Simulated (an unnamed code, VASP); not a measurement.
# C (Graphite): VASP beside the unnamed code, part 2 of 2

Aim: how closely do two programs agree when they are given the same cell, functional and k mesh? The structure shown comes from an earlier run, which isn't shown and may have moved the atoms alone.

VASP 6.6.1 and the unnamed code.

So far: The starting structure; the unnamed code: elastic constants, LDA.

### 3. VASP: elastic constants, LDA

Level of this step: LDA; plane waves and PAW (C) (VASP).

The same cell, functional (in two slightly different forms), mesh and smearing now go to VASP, with its own data sets.

Lines of VASP's logs that name or quote its potential files are left out.

INCAR reads:

```
SYSTEM = C
PREC = Accurate
ENCUT = 600
EDIFF = 1E-08
NELM = 120
ISMEAR = -1
SIGMA = 1
LREAL = .FALSE.
ALGO = Normal
GGA = PW92
NBANDS = 14
LORBIT = 11
LWAVE = .FALSE.
LCHARG = .FALSE.
ISIF = 3
IBRION = 6
NFREE = 2
POTIM = 0.015
NSW = 1
LASPH = .TRUE.
GGA_COMPAT = .FALSE.
KPAR = 2
```

POSCAR reads:

```
C
1.0
    2.4537773793      0.0000000000      0.0000000000
   -1.2268886896      2.1250335457      0.0000000000
    0.0000000000      0.0000000000      6.5824863416
C
4
Direct
    0.0000000000      0.0000000000      0.7500000000
    0.0000000000      0.0000000000      0.2500000000
    0.3333333333      0.6666666667      0.7500000000
    0.6666666667      0.3333333333      0.2500000000
```

KPOINTS reads:

```
Automatic mesh
0
Gamma
18 18 6
0 0 0
```

The projector-augmented-wave data sets are C (LDA family, release 64).

Command:

```
> mpirun -np 2 vasp_std
```

Numbers of over 12 decimals in the logs are rounded to 6 here.

Output:

```text
[banner, memory and clock lines left out]
running    2 mpi-ranks, on    1 nodes
 distrk:  each k-point on    1 cores,    2 groups
 distr:  one band on    1 cores,    1 groups

 POSCAR found type information on POSCAR C
 POSCAR found :  1 types and       4 ions
|                                                                             |
|               ----> ADVICE to this user running VASP <----                  |
|                                                                             |
|     You enforced a specific xc type in the INCAR file but a different       |
|     [... a line on the potential file left out ...]
|     I HOPE YOU KNOW WHAT YOU ARE DOING!                                     |
|                                                                             |

 LDA part: xc-table for (Slater(with rela. corr.)+PW92), standard interpolation
 POSCAR, INCAR and KPOINTS ok, starting setup
 FFT: planning ... GRIDC
 FFT: planning ... GRID_SOFT
 FFT: planning ... GRID
 WAVECAR not read
 entering main loop
       N       E                     dE             d eps       ncg     rms          rms(c)
DAV:   1     0.398093510972E+02    0.39809E+02   -0.88181E+03  4144   0.119E+03
DAV:   2    -0.404239311378E+02   -0.80233E+02   -0.72949E+02  5682   0.219E+02
DAV:   3    -0.437884851607E+02   -0.33646E+01   -0.33395E+01  5398   0.429E+01
DAV:   4    -0.438243690279E+02   -0.35884E-01   -0.35847E-01  5136   0.527E+00
DAV:   5    -0.438250779664E+02   -0.70894E-03   -0.70783E-03  5476   0.691E-01    0.927E+00
DAV:   6    -0.416834435905E+02    0.21416E+01   -0.18234E+00  4840   0.882E+00    0.524E+00
DAV:   7    -0.410414889070E+02    0.64195E+00   -0.19107E+00  4840   0.923E+00    0.144E+00
DAV:   8    -0.410441973301E+02   -0.27084E-02   -0.94241E-02  5008   0.200E+00    0.325E-01
DAV:   9    -0.410418885673E+02    0.23088E-02   -0.47748E-03  5266   0.491E-01    0.905E-02
DAV:  10    -0.410418803569E+02    0.82105E-05   -0.40388E-04  5044   0.145E-01    0.563E-02
DAV:  11    -0.410418761193E+02    0.42376E-05   -0.18261E-05  5218   0.302E-02    0.253E-03
DAV:  12    -0.410418762119E+02   -0.92570E-07   -0.12128E-06  5392   0.394E-03    0.203E-03
DAV:  13    -0.410418762749E+02   -0.62994E-07   -0.52962E-07  4920   0.130E-03    0.757E-04
DAV:  14    -0.410418762781E+02   -0.32464E-08   -0.82693E-08  3404   0.408E-04
   1 F= -.41041876E+02 E0= -.40289555E+02  d E =-.150464E+01
[... from here on, the cycles between the ionic steps are left out ...]
   2 F= -.41016627E+02 E0= -.40246153E+02  d E =-.154095E+01
   3 F= -.41014504E+02 E0= -.40279739E+02  d E =-.146953E+01
  12 F= -.41041852E+02 E0= -.40289504E+02  d E =-.150470E+01
  13 F= -.41041852E+02 E0= -.40289504E+02  d E =-.150470E+01
  14 F= -.41036019E+02 E0= -.40283521E+02  d E =-.150500E+01
  15 F= -.41036018E+02 E0= -.40283521E+02  d E =-.150500E+01
  16 F= -.41040129E+02 E0= -.40287528E+02  d E =-.150520E+01
  17 F= -.41040129E+02 E0= -.40287528E+02  d E =-.150520E+01
  18 F= -.41036008E+02 E0= -.40283506E+02  d E =-.150500E+01
  19 F= -.41036008E+02 E0= -.40283506E+02  d E =-.150500E+01
  20 F= -.41040123E+02 E0= -.40287512E+02  d E =-.150522E+01
 Finite differences progress:
  Degree of freedom:  10/ 10
  Displacement:        1/  2
  Total:              19/ 20
 bond charge predicted
       N       E                     dE             d eps       ncg     rms          rms(c)
DAV:   1    -0.410408840237E+02   -0.76127E-03   -0.16761E+00  5680   0.994E+00    0.276E-01
DAV:   2    -0.410404220885E+02    0.46194E-03   -0.10632E-02  6718   0.892E-01    0.159E-01
DAV:   3    -0.410401190980E+02    0.30299E-03   -0.89618E-04  7118   0.275E-01    0.360E-02
DAV:   4    -0.410401228250E+02   -0.37269E-05   -0.16147E-04  6670   0.954E-02    0.130E-02
DAV:   5    -0.410401227612E+02    0.63778E-07   -0.25630E-06  7462   0.129E-02    0.279E-03
DAV:   6    -0.410401227564E+02    0.47935E-08   -0.20817E-07  6844   0.377E-03    0.772E-04
DAV:   7    -0.410401227569E+02   -0.43678E-09   -0.29400E-08  6670   0.118E-03
  21 F= -.41040123E+02 E0= -.40287512E+02  d E =-.150522E+01
 Finite differences progress:
  Degree of freedom:  10/ 10
  Displacement:        2/  2
  Total:              20/ 20
```

From OUTCAR (step 3):

```text
ion  position               nearest neighbor table
   1  0.000  0.000  0.750-   3 1.42   3 1.42   3 1.42
   2  0.000  0.000  0.250-   4 1.42   4 1.42   4 1.42
   3  0.333  0.667  0.750-   1 1.42   1 1.42   1 1.42
   4  0.667  0.333  0.250-   2 1.42   2 1.42   2 1.42

  LATTYP: Found a hexagonal cell.
 ALAT       =     2.4537773793
 C/A-ratio  =     2.6825931305

 Subroutine GETGRP returns: Found 24 space group operations
 (whereof 12 operations were pure point group operations)

The static configuration has the point symmetry D_3d.
 The point group associated with its full space group is D_6h.

 Found    148 irreducible k-points:

   k-points           NKPTS =    148   k-points in BZ     NKDIM =    148   number of bands    NBANDS=     14

   dimension x,y,z NGX =    20 NGY =   20 NGZ =   54
   dimension x,y,z NGXF=    40 NGYF=   40 NGZF=  108

   ENCUT  =  600.0 eV  44.10 Ry    6.64 a.u.   4.90  4.90 13.15*2*pi/ulx,y,z

   NELECT =      16.0000    total number of electrons

 k-points in reciprocal lattice and weights: Automatic mesh
   0.00000000  0.00000000  0.00000000       0.001
   0.05555556  0.00000000  0.00000000       0.003
   0.11111111  0.00000000  0.00000000       0.003
   0.16666667  0.00000000  0.00000000       0.003
   0.22222222  0.00000000  0.00000000       0.003
   0.27777778  0.00000000  0.00000000       0.003
   0.33333333  0.00000000  0.00000000       0.003
   0.38888889  0.00000000  0.00000000       0.003
   0.44444444  0.00000000  0.00000000       0.003
[...]
13      13.1165      0.00049
    ...

  Total        0.0140607      0.0140607     -0.0841516      0.0000000      0.0000000      0.0000000
  in kB        0.6563372      0.6563372     -3.9280949      0.0000000      0.0000000      0.0000000
  external PRESSURE =      -0.8718069 kB  Pullay stress =       0.0000000 kB

  energy-cutoff  :      600.00
  volume of cell :       34.32
      direct lattice vectors                 reciprocal lattice vectors
     2.453777379  0.000000000  0.000000000     0.407534933  0.235290403  0.000000000
    -1.226888690  2.125033546  0.000000000     0.000000000  0.470580807  0.000000000
     0.000000000  0.000000000  6.582486342     0.000000000  0.000000000  0.151918280

 POSITION                                       TOTAL-FORCE (eV/Angst)
 -----------------------------------------------------------------------------------
      0.00000      0.00000      4.93686         0.000000      0.000000     -0.229036
      0.00000      0.00000      1.64562        -0.000000      0.000000     -0.004121
     -0.00000      1.41669      4.92186         0.000000     -0.000000      0.233785
      1.22689      0.70834      1.64562         0.000000     -0.000000     -0.000629
 -----------------------------------------------------------------------------------
    total drift:                               -0.000000     -0.000000     -0.000155

  FREE ENERGIE OF THE ION-ELECTRON SYSTEM (eV)
  ---------------------------------------------------
  free  energy   TOTEN  =       -41.0401227569 eV

  energy  without entropy=      -39.5349019454  energy(sigma->0) =      -40.28751235

  SYMMETRIZED ELASTIC MODULI (kBar)
 Direction    XX          YY          ZZ          XY          YZ          ZX
 --------------------------------------------------------------------------------
 XX       10915.1308   1693.2199    -25.7145      0.0000      0.0000      0.0000
 YY        1693.2199  10915.1308    -25.7145      0.0000     -0.0000     -0.0000
 ZZ         -25.7145    -25.7145    283.3257     -0.0000      0.0000      0.0000
 XY           0.0000      0.0000     -0.0000   4610.9555      0.0000     -0.0000
 YZ           0.0000     -0.0000      0.0000     -0.0000      8.4457      0.0000
 ZX           0.0000      0.0000      0.0000     -0.0000      0.0000      8.4457
 --------------------------------------------------------------------------------

 Eigenvectors and eigenvalues of the dynamical matrix
 ----------------------------------------------------

   1 f  =   46.084936 THz   289.560195 2PiTHz 1537.228008 cm-1   190.591896 meV
             X         Y         Z           dx          dy          dz
      0.000000  0.000000  4.936865     0.372073    0.334033    0.000000
      0.000000  0.000000  1.645622     0.372073    0.334033   -0.000000
     -0.000000  1.416689  4.936865    -0.372048   -0.334011   -0.000000
      1.226889  0.708345  1.645622    -0.372048   -0.334011    0.000000

   2 f  =   46.084936 THz   289.560195 2PiTHz 1537.228008 cm-1   190.591896 meV
             X         Y         Z           dx          dy          dz
      0.000000  0.000000  4.936865     0.334033   -0.372073    0.000000
      0.000000  0.000000  1.645622     0.334033   -0.372073    0.000000
     -0.000000  1.416689  4.936865    -0.334011    0.372048    0.000000
      1.226889  0.708345  1.645622    -0.334011    0.372048   -0.000000

   3 f  =   46.014928 THz   289.120316 2PiTHz 1534.892766 cm-1   190.302363 meV
             X         Y         Z           dx          dy          dz
      0.000000  0.000000  4.936865    -0.371711   -0.333707    0.000000
      0.000000  0.000000  1.645622     0.371711    0.333707   -0.000000
     -0.000000  1.416689  4.936865     0.372411    0.334336   -0.000000
      1.226889  0.708345  1.645622    -0.372411   -0.334336    0.000000

   4 f  =   46.014928 THz   289.120316 2PiTHz 1534.892766 cm-1   190.302363 meV
             X         Y         Z           dx          dy          dz
      0.000000  0.000000  4.936865    -0.333707    0.371711    0.000000
      0.000000  0.000000  1.645622     0.333707   -0.371711    0.000000
     -0.000000  1.416689  4.936865     0.334336   -0.372411   -0.000000
      1.226889  0.708345  1.645622    -0.334336    0.372411   -0.000000

   5 f  =   25.151721 THz   158.032926 2PiTHz  838.971120 cm-1   104.019115 meV
             X         Y         Z           dx          dy          dz
      0.000000  0.000000  4.936865    -0.000000    0.000000   -0.500009
      0.000000  0.000000  1.645622     0.000000   -0.000000   -0.500009
     -0.000000  1.416689  4.936865     0.000000   -0.000000    0.499991
      1.226889  0.708345  1.645622     0.000000   -0.000000    0.499991

   6 f  =   24.940570 THz   156.706220 2PiTHz  831.927853 cm-1   103.145862 meV
             X         Y         Z           dx          dy          dz
      0.000000  0.000000  4.936865    -0.000000   -0.000000   -0.499111
      0.000000  0.000000  1.645622     0.000000    0.000000    0.499111
     -0.000000  1.416689  4.936865     0.000000    0.000000    0.500887
      1.226889  0.708345  1.645622     0.000000    0.000000   -0.500887

   7 f  =    3.430018 THz    21.551436 2PiTHz  114.413071 cm-1    14.185407 meV
             X         Y         Z           dx          dy          dz
      0.000000  0.000000  4.936865    -0.000000   -0.000000   -0.500887
      0.000000  0.000000  1.645622     0.000000    0.000000    0.500887
     -0.000000  1.416689  4.936865    -0.000000   -0.000000   -0.499111
      1.226889  0.708345  1.645622     0.000000    0.000000    0.499111

   8 f  =    0.719411 THz     4.520191 2PiTHz   23.996961 cm-1     2.975243 meV
             X         Y         Z           dx          dy          dz
      0.000000  0.000000  4.936865     0.372384    0.334366    0.000000
      0.000000  0.000000  1.645622    -0.372384   -0.334366    0.000000
     -0.000000  1.416689  4.936865     0.371684    0.333737    0.000000
      1.226889  0.708345  1.645622    -0.371684   -0.333737    0.000000

   9 f  =    0.719411 THz     4.520191 2PiTHz   23.996961 cm-1     2.975243 meV
             X         Y         Z           dx          dy          dz
      0.000000  0.000000  4.936865    -0.334366    0.372384   -0.000000
      0.000000  0.000000  1.645622     0.334366   -0.372384   -0.000000
     -0.000000  1.416689  4.936865    -0.333737    0.371684   -0.000000
      1.226889  0.708345  1.645622     0.333737   -0.371684   -0.000000

  10 f/i=    0.000438 THz     0.002751 2PiTHz    0.014603 cm-1     0.001811 meV
             X         Y         Z           dx          dy          dz
      0.000000  0.000000  4.936865     0.000000   -0.000000   -0.499991
      0.000000  0.000000  1.645622     0.000000   -0.000000   -0.499991
     -0.000000  1.416689  4.936865     0.000000   -0.000000   -0.500009
      1.226889  0.708345  1.645622     0.000000   -0.000000   -0.500009

  11 f/i=    0.001531 THz     0.009622 2PiTHz    0.051083 cm-1     0.006334 meV
             X         Y         Z           dx          dy          dz
      0.000000  0.000000  4.936865     0.345931   -0.360992    0.000000
      0.000000  0.000000  1.645622     0.345931   -0.360992    0.000000
     -0.000000  1.416689  4.936865     0.345954   -0.361016    0.000000
      1.226889  0.708345  1.645622     0.345954   -0.361016    0.000000

  12 f/i=    0.001531 THz     0.009622 2PiTHz    0.051083 cm-1     0.006334 meV
             X         Y         Z           dx          dy          dz
      0.000000  0.000000  4.936865    -0.360992   -0.345931   -0.000000
      0.000000  0.000000  1.645622    -0.360992   -0.345931   -0.000000
     -0.000000  1.416689  4.936865    -0.361016   -0.345954   -0.000000
      1.226889  0.708345  1.645622    -0.361016   -0.345954   -0.000000

 ELASTIC MODULI CONTR FROM IONIC RELAXATION (kBar)
 Direction    XX          YY          ZZ          XY          YZ          ZX
 --------------------------------------------------------------------------------
 XX        -355.4188    355.4188     -0.0000     -0.0000      0.0000     -0.0000
 YY         355.4188   -355.4188      0.0000     -0.0000      0.0000      0.0000
 ZZ          -0.0000      0.0000     -0.0000      0.0000      0.0000      0.0000
 XY          -0.0000     -0.0000      0.0000   -355.4188      0.0000      0.0000
 YZ           0.0000      0.0000      0.0000      0.0000      0.0000      0.0000
 ZX          -0.0000      0.0000      0.0000      0.0000      0.0000     -0.0000
 --------------------------------------------------------------------------------

 TOTAL ELASTIC MODULI (kBar)
 Direction    XX          YY          ZZ          XY          YZ          ZX
 --------------------------------------------------------------------------------
 XX       10559.7120   2048.6387    -25.7145      0.0000      0.0000      0.0000
 YY        2048.6387  10559.7120    -25.7145      0.0000     -0.0000     -0.0000
 ZZ         -25.7145    -25.7145    283.3257     -0.0000      0.0000      0.0000
 XY           0.0000      0.0000     -0.0000   4255.5367      0.0000     -0.0000
 YZ           0.0000     -0.0000      0.0000     -0.0000      8.4457      0.0000
 ZX          -0.0000      0.0000      0.0000     -0.0000      0.0000      8.4457
 --------------------------------------------------------------------------------

 total charge
# of ion       s       p       d       tot
------------------------------------------
    1        0.856   1.803   0.000   2.659
    2        0.856   1.803   0.000   2.659
    3        0.855   1.805   0.000   2.661
    4        0.855   1.805   0.000   2.661
--------------------------------------------------
tot          3.423   7.217   0.000  10.639
```

CONTCAR:

```
C
   1.00000000000000
     2.4537773793000000    0.0000000000000000    0.0000000000000000
    -1.2268886896000000    2.1250335457000000    0.0000000000000000
     0.0000000000000000    0.0000000000000000    6.5824863416000001
  C
     4
Direct
     0.0000000000000000    0.0000000000000000    0.7500000000000000
     0.0000000000000000    0.0000000000000000    0.2500000000000000
     0.3333333332999971    0.6666666667000030    0.7477212258071541
     0.6666666667000030    0.3333333332999970    0.2500000000000000
```

Levels, forces or a CONTCAR printed for this step are those of its last displaced cell, not of the structure at rest.

### 4. Differences

Known differences besides the potentials themselves: the cutoff is 420 eV in the unnamed code and 600 eV in VASP; VASP's log shows a relativistic correction to its local exchange, the unnamed code's none; VASP takes each elastic constant from one size of strain, the unnamed code from those that its log lists. Total energies have different zeros and are not compared.

Compared:

```csv
quantity,unnamed code,VASP,difference
C11 (GPa),1059.4,1056.0,+0.32 %
C22 (GPa),1059.4,1056.0,+0.32 %
C33 (GPa),28.7,28.3,+1.29 %
C12 (GPa),207.3,204.9,+1.21 %
C13 (GPa),-1.2,-2.6,-51.38 %
C23 (GPa),-1.2,-2.6,-51.38 %
C44 (GPa),1.2,0.8,+40.32 %
C55 (GPa),1.2,0.8,+40.32 %
C66 (GPa),426.0,425.6,+0.11 %
```

### 5. Results

```json
{"difference in C13 (elastic constants, LDA)": "-51 %"}
```

In words: The difference in C13 is -51 % (elastic constants, LDA), beyond the 5 % picked in this series as the mark of a large difference. How closely two codes agree says nothing of how well the functional describes the real material.

[Lines on the potential files, build, host, timing and source positions are cut from VASP's logs without a mark.]

[Logs are printed without paths, hosts, clocks, repeated set-up lines and the standing remarks that a program may print on its own settings, such as how far it seeks lower states.]

[Hosts, paths, dates, database ids (printed as entryN), source tags and the programs' standing remarks are cut or masked in the printed files.]

[VASP runs that did not converge can be left out without a line of their own.]
